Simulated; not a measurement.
# Two states of CrAs

```
CELL_PARAMETERS angstrom
6.30891 0.00000 0.00000
0.00000 5.82119 0.00000
0.00000 0.00000 3.53469
ATOMIC_POSITIONS crystal
Cr 0.19000 0.01000 0.25000
Cr 0.81000 0.99000 0.75000
Cr 0.69000 0.49000 0.75000
Cr 0.31000 0.51000 0.25000
As 0.58000 0.20000 0.25000
As 0.42000 0.80000 0.75000
As 0.08000 0.30000 0.75000
As 0.92000 0.70000 0.25000
```

Single point with r2SCAN. Cutoff 500 eV, PAW datasets, 3×4×6 Γ-centred k mesh, fermi-dirac filling (width 0.1 eV).

State A: no moments (no spin polarisation). State B: Cr1 up, Cr2 up, Cr3 up, Cr4 up (collinear spin).

Task: Which state is lower, and how do they differ?

Result: State B is lower by 449.0 meV an atom at zero smearing; in free energy at this smearing B lies -433.4 meV an atom from A.

| state | free energy (meV/atom) | largest moment in a small sphere (μB) | net moment (μB/cell) | gap on mesh (eV) | pressure (GPa) | largest force (eV/Å) |
| --- | --- | --- | --- | --- | --- | --- |
| A | 433.4 | 0.00 | 0.00 | metal | -18.0 | 0.34 |
| B | 0.0 | 2.97 | 11.89 | metal | 2.2 | 1.09 |

Origin: a database entry at a rescaled volume. Caveats: the k mesh is coarse if the cell is a metal; atoms or cell far from equilibrium.

Of two timed runs behind this (inputs of 8 atoms), the shorter took 1.8 min of wall time and the longer 4.2 min, on one thread (processor not recorded). The program was a development build.
